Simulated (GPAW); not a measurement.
Runs of GPAW 26.7.0 on Ti2O. It takes space group P-3m1 (No. 164, trigonal). Conventional cell: a = 2.919 Å, b = 2.919 Å, c = 4.713 Å, α = 90.00°, β = 90.00°, γ = 120.00°. Ti (site symmetry 3m) is surrounded by 3 O at 2.14 Å. O (site symmetry -3m) is surrounded by 6 Ti at 2.14 Å. 

| task | level | potentials or basis | U | band path | band points | gap on the mesh (eV) | pressure (GPa) | largest force (eV/Å) |
| --- | --- | --- | --- | --- | --- | --- | --- | --- |
| single point | LDA+U | the program's PAW data sets (release 1.2.1) made for this functional, pw | Ti d U = 4 eV | - | - | none | 6.3 | (a) |
| band structure | PBE | GPAW PAW data sets (gpaw-data 1.2.1), pw | - | GMKGALHA,LM,KH | 100 | - | 12.5 | (b) |
| band structure | LDA | the program's PAW data sets (release 1.2.1) made for this functional, pw | - | GMKGALHA,LM,KH | 100 | - | -1.0 | 1.39 |
| single point | LDA+U | the program's PAW data sets (release 1.2.1) made for this functional, pw | Ti d U = 8 eV | - | - | none | 15.1 | 1.51 |
| single point | LDA+U | the program's PAW data sets (release 1.2.1) made for this functional, pw | Ti d U = 2 eV | - | - | none | 2.5 | 1.40 |
| single point | LDA+U | the program's PAW data sets (release 1.2.1) made for this functional, pw | Ti d U = 3 eV | - | - | none | 4.4 | 1.40 |
| band structure | RPBE | the program's PAW data sets (release 1.2.1) made for this functional, pw | - | GMKGALHA,LM,KH | 100 | - | 17.3 | 0.94 |
| single point | LDA | the program's PAW data sets (release 1.2.1) made for this functional, pw | - | - | - | none | -1.0 | 1.39 |
| single point | LDA+U | the program's PAW data sets (release 1.2.1) made for this functional, pw | Ti d U = 6 eV | - | - | none | 10.4 | 1.43 |
| single point | LDA+U | the program's PAW data sets (release 1.2.1) made for this functional, pw | Ti d U = 5 eV | - | - | none | 8.3 | 1.42 |
| band structure | PBEsol | PAW data sets generated in the run's folder for this functional, pw | - | GMKGALHA,LM,KH | 100 | - | 5.3 | 1.27 |

Alike in all rows: no spin polarisation; cell as given; k mesh 10 × 10 × 6; cutoff (eV) 800; smearing fermi-dirac 0.05 eV.

Problem. Fill in the values left out.

Solution. (a) 1.41; (b) 1.06.

Caveats: forces of over 1 eV/Å show positions far from the minimum, so gaps and moduli don't describe the material at rest (some runs); U without spin polarisation on a metal has little footing (some runs); semilocal functionals often make such compounds metallic where correlation or magnetic order opens a gap, which also shifts bond lengths (some runs).

A gap of «none» marks a metal or a gap under the smearing width.

Wall-clock times with 3 atoms in the input: LDA single point, 58 s; LDA+U single point (6 runs), 59 to 77 s each; LDA band structure, 1.8 min; RPBE band structure, 1.8 min; PBE band structure, 1.8 min; PBEsol band structure, 1.8 min. They ran on one thread of Arm Neoverse V1 or Arm Neoverse V2. This isn't a like-for-like benchmark. The hosts were shared with other jobs.
